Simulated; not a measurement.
**ZnSe (F-43m): Sr in place of Zn**

Aim: put Sr in place of Zn into a supercell of ZnSe (F-43m) with 54 atoms, relax the atoms and find what it costs and how the neighbours respond.

All numbers below are computed with an electronic-structure code (DFT PBE, scalar-relativistic, plane waves, PAW).

3 further runs of the same task are left out: 3 set aside as unsound or not needed.

**1. The starting structure**

The cell holds 54 atoms (Se27SrZn26): a = 12.159 Å, b = 12.159 Å, c = 12.159 Å, α = 60.00°, β = 60.00°, γ = 60.00°.

The coordinates of this cell stand in the input of its own run.

The host was relaxed before at PBE: a = 5.732 Å, b = 5.732 Å, c = 5.732 Å, α = 90.00°, β = 90.00°, γ = 90.00° (conventional cell), 23.538 Å³/atom.

Places, in fractions of the supercell: Sr in place of Zn at (0.333, 0.333, 0.000). The start keeps the symmetry of the ideal site.

Earlier runs gave the host's free energy in this supercell, -237317.348 eV, its gap, 1.15 eV.

**2. Charge 0, atoms relaxed**

File input.yaml:

```yaml
crystal:
  lattice:
    - [8.5976415943, 0.0, 8.5976415943]
    - [8.5976415943, 8.5976415943, 0.0]
    - [0.0, 8.5976415943, 8.5976415943]
  atoms:
    - { symbol: Sr, position: [0.3333333333, 0.3333333333, 0.0] }
    - { symbol: Zn, position: [0.3333333333, 0.6666666667, 0.0] }
    - { symbol: Zn, position: [0.3333333333, 0.0, 0.0] }
    - { symbol: Zn, position: [0.6666666667, 0.3333333333, 0.0] }
    - { symbol: Zn, position: [0.6666666667, 0.6666666667, 0.0] }
    - { symbol: Zn, position: [0.6666666667, 0.0, 0.0] }
    - { symbol: Zn, position: [0.0, 0.3333333333, 0.0] }
    - { symbol: Zn, position: [0.0, 0.6666666667, 0.0] }
    - { symbol: Zn, position: [0.0, 0.0, 0.0] }
    - { symbol: Zn, position: [0.3333333333, 0.3333333333, 0.3333333333] }
    - { symbol: Zn, position: [0.3333333333, 0.6666666667, 0.3333333333] }
    - { symbol: Zn, position: [0.3333333333, 0.0, 0.3333333333] }
    - { symbol: Zn, position: [0.6666666667, 0.3333333333, 0.3333333333] }
    - { symbol: Zn, position: [0.6666666667, 0.6666666667, 0.3333333333] }
    - { symbol: Zn, position: [0.6666666667, 0.0, 0.3333333333] }
    - { symbol: Zn, position: [0.0, 0.3333333333, 0.3333333333] }
    - { symbol: Zn, position: [0.0, 0.6666666667, 0.3333333333] }
    - { symbol: Zn, position: [0.0, 0.0, 0.3333333333] }
    - { symbol: Zn, position: [0.3333333333, 0.3333333333, 0.6666666667] }
    - { symbol: Zn, position: [0.3333333333, 0.6666666667, 0.6666666667] }
    - { symbol: Zn, position: [0.3333333333, 0.0, 0.6666666667] }
    - { symbol: Zn, position: [0.6666666667, 0.3333333333, 0.6666666667] }
    - { symbol: Zn, position: [0.6666666667, 0.6666666667, 0.6666666667] }
    - { symbol: Zn, position: [0.6666666667, 0.0, 0.6666666667] }
    - { symbol: Zn, position: [0.0, 0.3333333333, 0.6666666667] }
    - { symbol: Zn, position: [0.0, 0.6666666667, 0.6666666667] }
    - { symbol: Zn, position: [0.0, 0.0, 0.6666666667] }
    - { symbol: Se, position: [0.25, 0.25, 0.25] }
    - { symbol: Se, position: [0.25, 0.5833333333, 0.25] }
    - { symbol: Se, position: [0.25, 0.9166666667, 0.25] }
    - { symbol: Se, position: [0.5833333333, 0.25, 0.25] }
    - { symbol: Se, position: [0.5833333333, 0.5833333333, 0.25] }
    - { symbol: Se, position: [0.5833333333, 0.9166666667, 0.25] }
    - { symbol: Se, position: [0.9166666667, 0.25, 0.25] }
    - { symbol: Se, position: [0.9166666667, 0.5833333333, 0.25] }
    - { symbol: Se, position: [0.9166666667, 0.9166666667, 0.25] }
    - { symbol: Se, position: [0.25, 0.25, 0.5833333333] }
    - { symbol: Se, position: [0.25, 0.5833333333, 0.5833333333] }
    - { symbol: Se, position: [0.25, 0.9166666667, 0.5833333333] }
    - { symbol: Se, position: [0.5833333333, 0.25, 0.5833333333] }
    - { symbol: Se, position: [0.5833333333, 0.5833333333, 0.5833333333] }
    - { symbol: Se, position: [0.5833333333, 0.9166666667, 0.5833333333] }
    - { symbol: Se, position: [0.9166666667, 0.25, 0.5833333333] }
    - { symbol: Se, position: [0.9166666667, 0.5833333333, 0.5833333333] }
    - { symbol: Se, position: [0.9166666667, 0.9166666667, 0.5833333333] }
    - { symbol: Se, position: [0.25, 0.25, 0.9166666667] }
    - { symbol: Se, position: [0.25, 0.5833333333, 0.9166666667] }
    - { symbol: Se, position: [0.25, 0.9166666667, 0.9166666667] }
    - { symbol: Se, position: [0.5833333333, 0.25, 0.9166666667] }
    - { symbol: Se, position: [0.5833333333, 0.5833333333, 0.9166666667] }
    - { symbol: Se, position: [0.5833333333, 0.9166666667, 0.9166666667] }
    - { symbol: Se, position: [0.9166666667, 0.25, 0.9166666667] }
    - { symbol: Se, position: [0.9166666667, 0.5833333333, 0.9166666667] }
    - { symbol: Se, position: [0.9166666667, 0.9166666667, 0.9166666667] }
  host:
    lattice:
      - [0.0, 2.8658805314, 2.8658805314]
      - [2.8658805314, 0.0, 2.8658805314]
      - [2.8658805314, 2.8658805314, 0.0]
    atoms:
      - { symbol: Zn, position: [0.0, 0.0, 0.0] }
      - { symbol: Se, position: [0.75, 0.75, 0.75] }
basis:
  ecutwfc: 420
  xc_grid: 2
kpoints:
  mp_grid: { grid: [2, 2, 2], shift: [0.0, 0.0, 0.0] }
hamiltonian:
  xc: pbe
scf:
  occupations: { method: gaussian, width: 0.02 }
output:
  forces: true
  stress: false
  eigenvalues: true
  charged_corrections: { defect_position: [0.33333333, 0.33333333, 0.0] }
  write_density: true
  write_potential: true
  elf: true
  volumetric_format: npy
relax:
  adjacent_minimum: "off"
  f_tol: 0.03
  max_steps: 40
```

Run with:

```console
$ dft run input.yaml --threads 8 --pin off --max-ram 16384MiB --backend cpu --events-out ev --progress --plain --runs-dir out
```

The program printed, shortened:

```text
Warning: RAYON_NUM_THREADS=8 ignored (pool sized by the plan → 8); use --threads N
[...]
Pseudopotentials: kind: paw
Pseudopotential: Sr, paw, valence charge 10, recommended cutoff 420 eV (normal), Sr.paw
Pseudopotential: Zn, paw, valence charge 12, recommended cutoff 420 eV (normal), Zn.paw
Pseudopotential: Se, paw, valence charge 16, recommended cutoff 420 eV (normal), Se.paw
Functional definition: PBE
[...]
Crystal: 54 atoms, lattice volume = 1271.066 Å³
Basis set: ecut = 420 eV, 24933 PW (Γ), exchange–correlation on 180×180×180 points (8 copies of the dense FFT grid, shifted against one another)
Bands: 453, of which v1, the nominal top of the filled ones, is band 377 counted from 1 (376 counted from 0)
Symmetry: 24 space group operations
Space group: F-43m (ITA 216), of the structure as read, at distance tolerance 1.1e-4 Å
k-points: 3 of 8
[...]
SCF iter   1: F=—  HF=-237540.798658 eV  |F-HF|=—  |Δ(HF+E_count)|=         —  Δρ=7.85e-4  dr2=1.85e-2  ethr=1.77e-3  ⟨swp⟩=5.7  Hψ=5254  notcnv=0  defer=68
[...]
relax step   1: F+E_penalty+E_count = -237540.80061975 eV  Δ(F+E_penalty+E_count) = +0.000e0 eV  max|allowed force component| = 2.506e0 eV/Å  Δτ_max = 0.0000 Å  (6 SCF iters, dr2 threshold 2.25e-5 eV, accepted)
[...]
relax step   4: F+E_penalty+E_count = -237543.53659587 eV  Δ(F+E_penalty+E_count) = -1.025e-5 eV  max|allowed force component| = 3.063e-2 eV/Å  Δτ_max = 0.0000 Å  (5 SCF iters, accepted)
[...]
relax step   5: F+E_penalty+E_count = -237543.53811456 eV  Δ(F+E_penalty+E_count) = -1.519e-3 eV  max|allowed force component| = 1.289e-2 eV/Å  Δτ_max = 0.0039 Å  (6 SCF iters, accepted)
SCF converged after 6 iterations
Free energy (F): -237543.538115 eV
[...]
E sigma→0 (E₀):  -237543.538115 eV
Fermi energy:    7.075623 eV
[...]
--- Forces (eV/Å), atoms counted from 1 ---
  atom   1  Sr     0.00000000     0.00000000    -0.00000000
  atom   2  Zn     0.00446368     0.00446368     0.01288654
  atom   3  Zn    -0.00446368    -0.00446368     0.01288654
  atom   4  Zn     0.00446368     0.01288654     0.00446368
  atom   5  Zn     0.00381642    -0.00381642    -0.00381642
  atom   6  Zn    -0.01288654    -0.00446368     0.00446368
  atom   7  Zn    -0.00446368     0.01288654    -0.00446368
  atom   8  Zn    -0.01288654     0.00446368    -0.00446368
[...]
```

**3. More of the same log: Sr_Zn, charge +0, atoms relaxed at the host's cell**

The log, continued, shortened:

```text
  atom  17  Zn     0.00000000    -0.00379571    -0.00000000
  atom  18  Zn     0.00379571     0.00000000    -0.00000000
  atom  19  Zn     0.01288654    -0.00446368    -0.00446368
  atom  20  Zn     0.00446368    -0.01288654    -0.00446368
  atom  21  Zn     0.00611601    -0.00611601     0.00611601
  atom  22  Zn     0.00446368    -0.00446368    -0.01288654
  atom  23  Zn    -0.00379571     0.00000000     0.00000000
  atom  24  Zn     0.00000000     0.00379571     0.00000000
[...]
--- Band table (eV) ---
[...]
```

**4. The log goes on: Sr_Zn, charge +0, atoms relaxed at the host's cell**

The log, continued, shortened:

```text
[...]
--- Relaxed structure (5 steps of the walk, 5 accepted, 0 SCFs on fresh bases) ---
  F+E_penalty+E_count = -237543.53811456 eV   max|allowed force component| = 1.289e-2 eV/Å
  atoms:
    - { symbol: Sr, position: [0.3333333333333333, 0.33333333333333337, 0.0] }
    - { symbol: Zn, position: [0.33376271017780645, 0.6714668739727281, 0.0004293768444729451] }
    - { symbol: Zn, position: [0.3337627101778063, -0.005658960995007678, 0.0004293768444730839] }
    - { symbol: Zn, position: [0.6714668739727281, 0.33376271017780645, 0.00042937684447297286] }
    - { symbol: Zn, position: [0.6666215239423056, 0.6666215239423056, 0.0001354281730830964] }
    - { symbol: Zn, position: [0.6714668739727281, -0.0056589609950075115, 0.00042937684447297286] }
    - { symbol: Zn, position: [-0.005658960995007667, 0.33376271017780623, 0.00042937684447309516] }
    - { symbol: Zn, position: [-0.005658960995007528, 0.6714668739727281, 0.0004293768444729564] }
    - { symbol: Zn, position: [-9.84157296914359e-6, -9.841572969143513e-6, 2.952471890741914e-5] }
    - { symbol: Zn, position: [0.3337627101778063, 0.3337627101778063, 0.3381335406393949] }
    - { symbol: Zn, position: [0.33346876150641624, 0.6666215239423054, 0.3332881906089724] }
    - { symbol: Zn, position: [0.3337627101778063, -0.005658960995007678, 0.3381335406393949] }
    - { symbol: Zn, position: [0.6666215239423054, 0.33346876150641624, 0.3332881906089724] }
    - { symbol: Zn, position: [0.6666215239423056, 0.6666215239423054, 0.3332881906089723] }
```

**5. More of the same log: Sr_Zn, charge +0, atoms relaxed at the host's cell**

The log, continued, shortened:

```text
    - { symbol: Zn, position: [0.6667321281099859, -6.546144331931458e-5, 0.3333987947766527] }
    - { symbol: Zn, position: [-0.005658960995007678, 0.3337627101778063, 0.3381335406393949] }
    - { symbol: Zn, position: [-6.546144331934234e-5, 0.6667321281099859, 0.3333987947766527] }
    - { symbol: Zn, position: [-6.546144331934234e-5, -6.546144331934234e-5, 0.3333987947766527] }
    - { symbol: Zn, position: [0.3337627101778063, 0.33376271017780623, 0.6610077056716592] }
    - { symbol: Zn, position: [0.33376271017780645, 0.6714668739727281, 0.661007705671659] }
    - { symbol: Zn, position: [0.33336285805224064, -9.841572969016e-6, 0.6666568250936974] }
    - { symbol: Zn, position: [0.6714668739727281, 0.33376271017780645, 0.661007705671659] }
    - { symbol: Zn, position: [0.6667321281099859, 0.6667321281099859, 0.6666012052233473] }
[...]
    - { symbol: Se, position: [0.9166540471859053, 0.5833711917756175, 0.5833207138525718] }
    - { symbol: Se, position: [0.9166540471859052, 0.916654047185905, 0.5833207138525719] }
    - { symbol: Se, position: [0.2378048913858895, 0.23780489138588956, 0.9044715580525562] }
    - { symbol: Se, position: [0.23780489138588967, 0.6199186591756648, 0.904471558052556] }
    - { symbol: Se, position: [0.24948118012140708, 0.9171854865452596, 0.9161478467880738] }
    - { symbol: Se, position: [0.6199186591756647, 0.23780489138588967, 0.904471558052556] }
    - { symbol: Se, position: [0.5833487147560505, 0.5833487147560505, 0.9168962166989953] }
    - { symbol: Se, position: [0.5833487147560504, 0.9164063537889033, 0.9168962166989955] }
    - { symbol: Se, position: [0.9171854865452594, 0.24948118012140708, 0.9161478467880738] }
    - { symbol: Se, position: [0.9164063537889034, 0.5833487147560505, 0.9168962166989955] }
    - { symbol: Se, position: [0.9171854865452596, 0.9171854865452594, 0.9161478467880737] }
```

Run time: 3.3 min. Hardware: 8 threads of Arm Neoverse V1, shared host; peak memory 7.5 GiB.

The steps of the relaxation:

```csv
step,energy from step 1 (eV/cell),largest force component (eV/Å)
1,0.0000,2.5057
2,-2.2248,0.8671
3,-2.7360,0.0305
4,-2.7360,0.0306
5,-2.7375,0.0129
```

Step 1 is the start. Step 4 solves the same geometry again.

The largest move, 0.36 Å, is shared by several atoms, Se49 among them.

It ends with free energy -237543.538 eV, gap on the mesh 1.20 eV.

Density in a lattice plane of the grid's cell (edges 12.16 and 12.16 Å, at 0.333 of the third edge), which holds Sr and Zn.

Ten even steps from ' ' (0.02 e/Å³) to '@' (40.38 e/Å³):
```
                                                
                                                
                                                
                                                
                                                
::            ....              ..            ..
**..            ##..            **::            
                                                
                                                
                                                
                                                
                                                
##            ..##            ..**            ::
..              ....            ::..            
                                                
                                                
                                                
                                                
                                                
@@                              @@..          ..
```
Columns run along the first of these edges and rows up along the second, over one cell in 24 and 20 even steps from the bottom left corner. Atoms in the plane (fractional): Sr at (0.33, 0.00), Zn at (0.67, 0.00), Zn at (0.99, 0.00), Zn at (0.33, 0.34), Zn at (0.67, 0.33), Zn at (0.99, 0.34), Zn at (0.33, 0.66), Zn at (0.67, 0.66), Zn at (1.00, 0.67).

ELF in the same plane.

Ten even steps from ' ' (0.00) to '@' (0.85):
```
    ::**%%%%::##@@@@%%..##%%##::..  ::++%%%%##::
::::::##%%@@@@----%%++..##@@%%##==::::++%%%%%%##
++....++##%%%%%%--      **%%%%%%##--..::##%%%%%%
++..  ..==####**==..    ::++####**==    ::**####
::..      ::::::::..      ..::::::::      ..::::
  ....::::::::    ::::::::::::    ....::::::::  
    ::++##**--      ::**####--..    ::++##**--..
....::**%%%%%%--....::**%%%%%%==....::**%%%%%%==
==..::++%%%%%%%%==::::++%%%%%%%%==::::++%%%%%%%%
**..  ..**%%%%%%**..  ..**%%@@%%**::  ..**%%%%%%
==..    ..--====--..    ..==++++==..    ..--====
............::....::..    ..::........    ..::..
  ..::++**==::      ::--==--::    ..::--==--::  
    ::**%%%%++::    ::**%%%%++..    ::**%%%%++..
::::::**%%%%%%**::::::**@@%%%%**::::::**@@%%@@**
++::..--%%@@@@%%==....==%%%%%%%%++::..==%%%%%%%%
**::    ::======--..  ..==##%%%%**::  ..==##%%%%
::..        --++::        ::::::::..      ::::::
..::....  ::@@@@@@@@..  ....::    ::........::  
    ::==++..##%%  %%##..++==::      ::==**==::  
```
Columns run along the first of these edges and rows up along the second, over one cell in 24 and 20 even steps from the bottom left corner. Atoms in the plane (fractional): Sr at (0.33, 0.00), Zn at (0.67, 0.00), Zn at (0.99, 0.00), Zn at (0.33, 0.34), Zn at (0.67, 0.33), Zn at (0.99, 0.34), Zn at (0.33, 0.66), Zn at (0.67, 0.66), Zn at (1.00, 0.67).

Both are smooth fields of the valence electrons: close to the nuclei they are not physical.

The highest ELF values outside the cores: 0.86 in the shell around Se, 0.9 Å from Se; 0.86 on the Se–Sr line, 1.0 Å from Se; 0.83 on the Se–Zn line, 0.9 Å from Se.

**6. How the shell moved**

| state | neighbours of the first change (round the atom where it ends) | largest move from the ideal sites (Å) | cell moment (μB) | gap on the mesh (eV) |
| --- | --- | --- | --- | --- |
| ideal sites | 4 Se at 2.48 Å |  | 0.00 |  |
| charge 0 | 4 Se at 2.85 Å | 0.36 | 0.00 | 1.20 |

**7. Outcome**

```
                 quantity     value
formation energy, neutral  -1.00 eV
    largest move, neutral    0.36 Å
```

What this shows: With atoms taken from and given to the elements' standard states, the neutral defect gains 1.00 eV; that is one limit of the chemical potentials, and it holds no correction for gases. A gain means that this limit lies outside the range in which the host is stable, or that the atom binds strongly. In the neutral cell the 4 nearest neighbours move out by 0.36 Å on average. A cell of 54 atoms is small: the defect feels its images, and no test of size was made.
